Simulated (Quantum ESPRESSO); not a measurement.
# RbBr (Fm-3m) in Quantum ESPRESSO: notebook, part 3 of 3

Quantum ESPRESSO 7.5. Earlier steps stand in the parts before.

## (5) Phonons, LDA

The input, pw.in:

```
&CONTROL
  calculation = 'scf'
  prefix = 'pwscf'
  outdir = './tmp'
  pseudo_dir = './pseudo'
  tprnfor = .true.
  tstress = .true.
  disk_io = 'low'
/
&SYSTEM
  ibrav = 0
  nat = 2
  ntyp = 2
  ecutwfc = 44
  nbnd = 14
  occupations = 'smearing'
  smearing = 'fd'
  degauss = 0.00367493
/
&ELECTRONS
  conv_thr = 4d-10
  electron_maxstep = 120
  mixing_beta = 0.5
/
ATOMIC_SPECIES
Rb    85.4678 Rb.upf
Br    79.9040 Br.upf
CELL_PARAMETERS angstrom
   0.0000000000    3.4270000000    3.4270000000
   3.4270000000    0.0000000000    3.4270000000
   3.4270000000    3.4270000000    0.0000000000
ATOMIC_POSITIONS crystal
Rb     0.0000000000    0.0000000000    0.0000000000
Br     0.5000000000    0.5000000000    0.5000000000
K_POINTS automatic
4 4 4 1 1 1
```

The input, relax.in:

```
&CONTROL
  calculation = 'vc-relax'
  prefix = 'pwscf'
  outdir = './tmp'
  pseudo_dir = './pseudo'
  tprnfor = .true.
  tstress = .true.
  disk_io = 'low'
  nstep = 40
  forc_conv_thr = 0.0001
  etot_conv_thr = 1d-06
/
&SYSTEM
  ibrav = 0
  nat = 2
  ntyp = 2
  ecutwfc = 44
  nbnd = 14
  occupations = 'smearing'
  smearing = 'fd'
  degauss = 0.00367493
/
&ELECTRONS
  conv_thr = 4d-10
  electron_maxstep = 120
  mixing_beta = 0.5
/
&IONS
  ion_dynamics = 'bfgs'
/
&CELL
  cell_dynamics = 'bfgs'
  press = 0
  press_conv_thr = 0.2
/
ATOMIC_SPECIES
Rb    85.4678 Rb.upf
Br    79.9040 Br.upf
CELL_PARAMETERS angstrom
   0.0000000000    3.4270000000    3.4270000000
   3.4270000000    0.0000000000    3.4270000000
   3.4270000000    3.4270000000    0.0000000000
ATOMIC_POSITIONS crystal
Rb     0.0000000000    0.0000000000    0.0000000000
Br     0.5000000000    0.5000000000    0.5000000000
K_POINTS automatic
4 4 4 1 1 1
```

The input, scf2.in:

```
&CONTROL
  calculation = 'scf'
  prefix = 'pwscf'
  outdir = './tmp'
  pseudo_dir = './pseudo'
  tprnfor = .true.
  tstress = .true.
  disk_io = 'low'
/
&SYSTEM
  ibrav = 0
  nat = 2
  ntyp = 2
  ecutwfc = 44
  nbnd = 14
  occupations = 'fixed'
/
&ELECTRONS
  conv_thr = 1d-13
  electron_maxstep = 120
  mixing_beta = 0.5
  startingpot = 'file'
  startingwfc = 'file'
/
ATOMIC_SPECIES
Rb    85.4678 Rb.upf
Br    79.9040 Br.upf
CELL_PARAMETERS angstrom
   0.0000000000    3.3330938301    3.3330938301
   3.3330938301    0.0000000000    3.3330938301
   3.3330938301    3.3330938301    0.0000000000
ATOMIC_POSITIONS crystal
Rb     0.0000000000    0.0000000000    0.0000000000
Br     0.5000000000    0.5000000000    0.5000000000
K_POINTS automatic
4 4 4 1 1 1
```

The input, ph.in:

```
phonons of RbBr
&INPUTPH
  prefix = 'pwscf'
  outdir = './tmp'
  tr2_ph = 1d-16
  fildyn = 'dyn'
  niter_ph = 60
  alpha_mix(1) = 0.7
  epsil = .true.
/
0.0000000000 0.0000000000 0.0000000000
```

The input, dynmat.in:

```
&INPUT
  fildyn = 'dyn'
  asr = 'crystal'
  lperm = .true.
  filout = 'dynmat.disp'
  fileig = 'dynmat.eig'
/
```

The input, dynmat_lo.in:

```
&INPUT
  fildyn = 'dyn'
  asr = 'crystal'
  filout = 'dynmat_lo.disp'
  fileig = 'dynmat_lo.eig'
  q(1) = 0
  q(2) = 0
  q(3) = 1
/
```

Potentials or basis: PseudoDojo 0.4.1 SR LDA standard.

Command:

```
$ OMP_NUM_THREADS=1 pw.x -in pw.in > pw.out
$ OMP_NUM_THREADS=1 pw.x -in relax.in > relax.out
$ OMP_NUM_THREADS=1 pw.x -in scf2.in > scf2.out
$ OMP_NUM_THREADS=1 ph.x -in ph.in > ph.out
$ OMP_NUM_THREADS=1 dynmat.x -in dynmat.in > dynmat.out
$ OMP_NUM_THREADS=1 dynmat.x -in dynmat_lo.in > dynmat_lo.out
```

pw.out:

```text
This program is part of the open-source Quantum ESPRESSO suite
     for quantum simulation of materials; please cite
[... 9 lines left out ...]
     --------------------
     sticks:   dense  smooth     PW     G-vecs:    dense   smooth      PW
     Sum        1027    1027    301                21547    21547    3479

     Using Slab Decomposition

     bravais-lattice index     =            0
     lattice parameter (alat)  =       9.1586  a.u.
     unit-cell volume          =     543.2114 (a.u.)^3
     number of atoms/cell      =            2
     number of atomic types    =            2
     number of electrons       =        16.00
     number of Kohn-Sham states=           14
     kinetic-energy cutoff     =      44.0000  Ry
     charge density cutoff     =     176.0000  Ry
     scf convergence threshold =      4.0E-10
     mixing beta               =       0.5000
     number of iterations used =            8  plain     mixing
     Exchange-correlation= SLA  PW   NOGX NOGC
                           (   1   4   0   0   0   0   0)

     celldm(1)=   9.158576  celldm(2)=   0.000000  celldm(3)=   0.000000
     celldm(4)=   0.000000  celldm(5)=   0.000000  celldm(6)=   0.000000

     crystal axes: (cart. coord. in units of alat)
               a(1) = (   0.000000   0.707107   0.707107 )
               a(2) = (   0.707107   0.000000   0.707107 )
               a(3) = (   0.707107   0.707107   0.000000 )

     reciprocal axes: (cart. coord. in units 2 pi/alat)
               b(1) = ( -0.707107  0.707107  0.707107 )
               b(2) = (  0.707107 -0.707107  0.707107 )
               b(3) = (  0.707107  0.707107 -0.707107 )

     PseudoPot. # 1 for Rb read from file:
     Rb.upf
     Pseudo is Norm-conserving + core correction, Zval =  9.0
     Generated using ONCVPSP code by D. R. Hamann
     Using radial grid of 2226 points,  6 beta functions with:
                l(1) =   0
                l(2) =   0
                l(3) =   1
                l(4) =   1
                l(5) =   2
                l(6) =   2

     PseudoPot. # 2 for Br read from file:
     Br.upf
     Pseudo is Norm-conserving + core correction, Zval =  7.0
     Generated using ONCVPSP code by D. R. Hamann
     Using radial grid of 1084 points,  6 beta functions with:
                l(1) =   0
                l(2) =   0
                l(3) =   1
                l(4) =   1
                l(5) =   2
                l(6) =   2

     atomic species   valence    mass     pseudopotential
     Rb                9.00    85.46780     Rb( 1.00)
     Br                7.00    79.90400     Br( 1.00)

     48 Sym. Ops., with inversion, found

   Cartesian axes

     site n.     atom                  positions (alat units)
         1        Rb     tau(   1) = (   0.0000000   0.0000000   0.0000000  )
         2        Br     tau(   2) = (   0.7071068   0.7071068   0.7071068  )

     number of k points=    10  Fermi-Dirac smearing, width (Ry)=  0.0037
                       cart. coord. in units 2pi/alat
        k(    1) = (   0.0883883   0.0883883   0.0883883), wk =   0.0625000
        k(    2) = (   0.2651650   0.2651650  -0.0883883), wk =   0.1875000
        k(    3) = (  -0.2651650  -0.2651650   0.4419417), wk =   0.1875000
        k(    4) = (  -0.0883883  -0.0883883   0.2651650), wk =   0.1875000
        k(    5) = (   0.4419417   0.0883883   0.0883883), wk =   0.1875000
        k(    6) = (  -0.0883883  -0.4419417   0.6187184), wk =   0.3750000
        k(    7) = (   0.0883883  -0.2651650   0.4419417), wk =   0.3750000
        k(    8) = (  -0.6187184   0.0883883   0.0883883), wk =   0.1875000
        k(    9) = (   0.2651650   0.2651650   0.2651650), wk =   0.0625000
        k(   10) = (  -0.2651650  -0.2651650   0.7954951), wk =   0.1875000

     Dense  grid:    21547 G-vectors     FFT dimensions: (  40,  40,  40)

     Initial potential from superposition of free atoms

     starting charge      15.9799, renormalised to      16.0000
     Starting wfcs are    9 randomized atomic wfcs +    5 random wfcs

     Self-consistent Calculation

     iteration #  1     ecut=    44.00 Ry     beta= 0.50
     Davidson diagonalization with overlap
     ethr =  1.00E-02,  avg # of iterations =  6.3

     Threshold (ethr) on eigenvalues was too large:
     Diagonalizing with lowered threshold

     Davidson diagonalization with overlap
     ethr =  3.07E-04,  avg # of iterations =  3.8

     total energy              =     -86.02843714 Ry
     estimated scf accuracy    <       0.04792929 Ry
[... 43 lines left out ...]
     iteration #  8     ecut=    44.00 Ry     beta= 0.50
     Davidson diagonalization with overlap
     ethr =  3.48E-11,  avg # of iterations =  2.1

     End of self-consistent calculation

          k = 0.0884 0.0884 0.0884 (  2698 PWs)   bands (ev):

   -23.3767 -11.2860  -7.4513  -7.4513  -7.4442   0.7711   0.9160   0.9160
     5.3195   7.9043   8.2070   8.2070   9.2023   9.2023

          k = 0.2652 0.2652-0.0884 (  2672 PWs)   bands (ev):

   -23.3710 -11.3011  -7.4914  -7.4497  -7.4211   0.2192   0.6811   0.7797
     6.7148   7.7457   8.8931   9.5339   9.8310  10.5624

          k =-0.2652-0.2652 0.4419 (  2677 PWs)   bands (ev):
[... 16 lines left out ...]
   -23.3657 -11.2586  -7.5878  -7.5454  -7.4488   0.3875   0.5812   0.6745
     7.2548   8.2483   8.9887   9.6717  11.0290  11.2242

          k = 0.0884-0.2652 0.4419 (  2675 PWs)   bands (ev):

   -23.3679 -11.2877  -7.5235  -7.4892  -7.4387   0.1788   0.6246   0.7061
     7.3583   7.6713   9.6342   9.8947  10.3209  10.8942

          k =-0.6187 0.0884 0.0884 (  2676 PWs)   bands (ev):

   -23.3658 -11.2395  -7.6175  -7.5175  -7.5131   0.4465   0.7109   0.7785
     6.5309   7.8703   9.5704  10.1899  10.2549  11.3668

          k = 0.2652 0.2652 0.2652 (  2674 PWs)   bands (ev):
[... 6 lines left out ...]
   -23.3666 -11.2819  -7.5611  -7.4774  -7.4502   0.1936   0.6084   0.6306
     7.5705   8.2387   9.3021   9.8489  10.1460  11.6525

     the Fermi energy is     3.1452 ev

!    total energy              =     -86.03854156 Ry
     estimated scf accuracy    <          3.2E-10 Ry
     smearing contrib. (-TS)   =       0.00000000 Ry
     internal energy E=F+TS    =     -86.03854156 Ry

     The total energy is F=E-TS. E is the sum of the following terms:
     one-electron contribution =     -19.68191937 Ry
     hartree contribution      =      14.70586953 Ry
     xc contribution           =     -24.44358652 Ry
     ewald contribution        =     -56.61890520 Ry

     convergence has been achieved in   8 iterations

     Forces acting on atoms (cartesian axes, Ry/au):

     atom    1 type  1   force =     0.00000000    0.00000000   -0.00000000
     atom    2 type  2   force =    -0.00000000   -0.00000000    0.00000000

     Total force =     0.000000     Total SCF correction =     0.000000

     Computing stress (Cartesian axis) and pressure

          total   stress  (Ry/bohr**3)                   (kbar)     P=      -12.71
  -0.00008638  -0.00000000   0.00000000          -12.71       -0.00        0.00
  -0.00000000  -0.00008638   0.00000000           -0.00      -12.71        0.00
   0.00000000   0.00000000  -0.00008638            0.00        0.00      -12.71

=------------------------------------------------------------------------------=
   JOB DONE.
=------------------------------------------------------------------------------=
```

relax.out:

```text
This program is part of the open-source Quantum ESPRESSO suite
     for quantum simulation of materials; please cite
[... 9 lines left out ...]
     --------------------
     sticks:   dense  smooth     PW     G-vecs:    dense   smooth      PW
     Sum        1027    1027    301                21547    21547    3479
[... 1587 lines left out ...]
  -0.00000222   0.00000000   0.00000000           -0.33        0.00        0.00
   0.00000000  -0.00000222  -0.00000000            0.00       -0.33       -0.00
  -0.00000000  -0.00000000  -0.00000222           -0.00       -0.00       -0.33

=------------------------------------------------------------------------------=
   JOB DONE.
=------------------------------------------------------------------------------=
```

scf2.out:

```text
This program is part of the open-source Quantum ESPRESSO suite
     for quantum simulation of materials; please cite
[... 9 lines left out ...]
     --------------------
     sticks:   dense  smooth     PW     G-vecs:    dense   smooth      PW
     Sum         955     955    295                19747    19747    3215
[... 180 lines left out ...]
  -0.00000222  -0.00000000  -0.00000000           -0.33       -0.00       -0.00
  -0.00000000  -0.00000222  -0.00000000           -0.00       -0.33       -0.00
  -0.00000000  -0.00000000  -0.00000222           -0.00       -0.00       -0.33

=------------------------------------------------------------------------------=
   JOB DONE.
=------------------------------------------------------------------------------=
```

It took 2.2 min on 1 thread of Arm Neoverse V1, shared host; peak memory 0.06 GiB.

Results:

```yaml
Free_energy: -1170.6408 eV
Relaxed_volume: 37.03 Å³/atom
Relaxed_cell: a = 4.714 Å, b = 4.714 Å, c = 4.714 Å, α = 60.00°, β = 60.00°, γ = 60.00°
Space_group_after_relaxing_to_0.05_Å: Fm-3m (No. 225)
Pressure_after_relaxing: 0.0 GPa
Electronic_dielectric_tensor_diagonal: 2.73
Born_charges_mean_of_the_diagonal: Rb +1.14; Br -1.14 e
Highest_phonon_frequency_at_Γ_LO-TO_splitting_left_out: 100 cm⁻¹
Static_dielectric_tensor_diagonal: 4.84
```

Step by step:
```csv
step,energy change (eV),largest force (eV/Å),pressure (GPa),volume (Å³)
1,0.0000,0.0000,-1.27,80.50
2,-0.0040,0.0000,-1.19,79.98
3,-0.0095,0.0000,-1.06,79.20
4,-0.0164,0.0000,-0.86,78.04
5,-0.0239,0.0000,-0.52,76.33
6,-0.0276,0.0000,0.06,73.81
7,-0.0277,0.0000,0.00,74.07
8,-0.0277,0.0000,0.00,74.06
```

Final structure:
```
Rb Br
1.0
     0.00000    3.33309    3.33309
     3.33309    0.00000    3.33309
     3.33309    3.33309    0.00000
Rb Br
1 1
Direct
  0.00000 0.00000 0.00000
  0.50000 0.50000 0.50000
```

Phonon frequencies in cm⁻¹ (negative: imaginary):
```csv
q point,frequencies
"(0.000, 0.000, 0.000)",3 3 3 100 100 100
```

Electronic dielectric tensor:
```
2.73 0.00 0.00
0.00 2.73 0.00
0.00 0.00 2.73
```

Born effective charge tensors (e):
atom 1, Rb
```
1.14 0.00 0.00
0.00 1.14 0.00
0.00 0.00 1.14
```
atom 2, Br
```
-1.14  0.00  0.00
 0.00 -1.14  0.00
 0.00  0.00 -1.14
```

Optical modes at Γ, degenerate ones joined, polar ones without the macroscopic field:
| cm⁻¹ | components | symmetry | active in | IR intensity, summed ((D/Å)²/amu) |
| --- | --- | --- | --- | --- |
| 100 | 3 | T1u | IR | 2.18 |

Zone-centre frequencies without and with the macroscopic field along z (cm⁻¹):
|  | optical modes in rising order |
| --- | --- |
| without | 100 100 100 |
| with the field | 100 100 133 |

Static dielectric tensor, electrons and zone-centre modes:
```
4.84 0.00 0.00
0.00 4.84 0.00
0.00 0.00 4.84
```

## (6) Summary

```csv
task,level,potentials or basis,cell,k mesh,cutoff (eV),smearing,SCF threshold,share of exact exchange,q mesh for exact exchange,cutoff for exact exchange,form of the LDA correlation,pressure (GPa)
phonons,PBEsol,PseudoDojo 0.4.1 SR PBEsol standard,relaxed,"4 × 4 × 4, shifted",626,fermi-dirac 0.05 eV,4e-10 Ry,-,-,-,-,0.0
phonons,PBE,JTH 2.0 PBE,relaxed,"4 × 4 × 4, shifted",490,fermi-dirac 0.05 eV,4e-10 Ry,-,-,-,-,-0.1
single point,PBE0-EpsX,SG15 PBE 1.2,as given,6 × 6 × 6,626,fixed,1e-07 Ry,0.4109,3 × 3 × 3,1251.72 eV,-,-
phonons,LDA,PseudoDojo 0.4.1 SR LDA standard,relaxed,"4 × 4 × 4, shifted",599,fermi-dirac 0.05 eV,4e-10 Ry,-,-,-,PW92,0.0
```

Alike in all rows: no spin polarisation.

Caveats: the cutoff is low for these files, which shifts pressure and relaxed volume (some runs); the potentials were made for another functional, which shifts forces and pressure (some runs); exact exchange is sampled on a thinner mesh than the levels, which widens gaps by tenths of an eV, so levels and gap aren't listed (some runs); this program's forces and stress for hybrids aren't reliable and aren't listed (some runs).

Total energies depend on the potentials used, so only differences within one code and one set of settings carry meaning.
